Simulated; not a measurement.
Here is a calculation.

File input.yaml:

```yaml
crystal:
  lattice:
    - [0.0, 2.8084536552, 2.8084536552]
    - [2.8084536552, 0.0, 2.8084536552]
    - [2.8084536552, 2.8084536552, 0.0]
  atoms:
    - { symbol: Se, position: [0.5, 0.5, 0.5] }
    - { symbol: Ge, position: [0.0, 0.0, 0.0] }
kpoints:
  mp_grid: { grid: [8, 8, 8] }
scf:
  occupations: { method: fermi_dirac, width: 0.05 }
hamiltonian:
  xc: blyp
  pseudopotentials: { kind: all_electron, lapw: { basis_error: 0.001 } }
output:
  forces: true
  stress: true
relax:
  f_tol: 0.01
  max_steps: 60
  cell: {}
```

Potentials or basis: all-electron LAPW, scalar-relativistic.

Run with:

```console
$ dft run input.yaml --threads 1 --pin off --max-ram 3072MiB --backend cpu --events-out ev --progress --plain --runs-dir out
```

(1) Predict the relaxed cell.

(2) What does it give for the space group after relaxing (to 0.05 Å)?

(3) What does it give for the relaxed volume?

Answers

(1) a = 4.121 Å, b = 4.121 Å, c = 4.121 Å, α = 60.00°, β = 60.00°, γ = 60.00°.

(2) Fm-3m (No. 225).

(3) 24.74 Å³/atom.

The BLYP cell relaxation behind this (2 atoms in its input) took 28 s of wall time on one thread of Arm Neoverse V1, with a peak memory of 0.29 GiB. The host was shared, and the program was a development build.
